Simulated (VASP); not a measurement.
The system is CaSi2.

```
Ca Si
1.0
     3.85000    0.00000    0.00000
    -1.92500    3.33420    0.00000
     0.00000    0.00000    5.20000
Ca Si
1 2
Direct
  0.00000 0.00000 0.00000
  0.33333 0.66667 0.40000
  0.66667 0.33333 0.60000
```

Measurements of this composition are mostly on another form, of space group No. 166.

```yaml
Program: VASP 6.6.1
Task: relaxation of cell and atoms
Functional: PBE
Potentials_or_basis: VASP PAW PBE potentials, release 64 (Ca_sv, Si)
Cutoff: 600 eV
k_mesh: 9 × 9 × 6
Occupations: fermi-dirac, width 0.1 eV
Spin: no spin polarisation
```

At the start: pressure -1.1 GPa; volume 22.25 Å³/atom.

Q: Where does the relaxation end?

A: Over 9 steps the energy falls by 33.5 meV/atom and the volume is 21.56 Å³/atom (-3.1 %); space group P-3m1 (No. 164, to 0.05 Å).

The path:
```
step  energy change (eV)  largest force (eV/Å)  pressure (GPa)  volume (Å³)
   1              0.0000                0.8650           -1.14        66.75
   2             -0.0737                0.3220            0.14        65.22
   3             -0.0898                0.1183            1.55        63.61
   4             -0.0909                0.0401            1.26        63.93
   5             -0.0987                0.0458           -0.69        65.42
   6             -0.0996                0.0426           -0.19        65.05
   7             -0.0996                0.0432           -0.23        65.07
   8             -0.1004                0.0228           -0.11        64.85
   9             -0.1006                0.0082           -0.03        64.69
```

Final structure:
```
CELL_PARAMETERS angstrom
3.90158 0.00000 0.00000
-1.95079 3.37887 0.00000
0.00000 0.00000 4.90701
ATOMIC_POSITIONS crystal
Ca 0.00000 0.00000 0.00000
Si 0.33333 0.66667 0.41537
Si 0.66667 0.33333 0.58463
```

Time and hardware: the PBE cell relaxation behind this (3 atoms in its input) took 6.5 min of wall time on one MPI rank of AMD EPYC 7R13 (Zen 3). Command: `mpirun -np 1 vasp_std > vasp.out`. The host was shared with other jobs, which can slow a run.
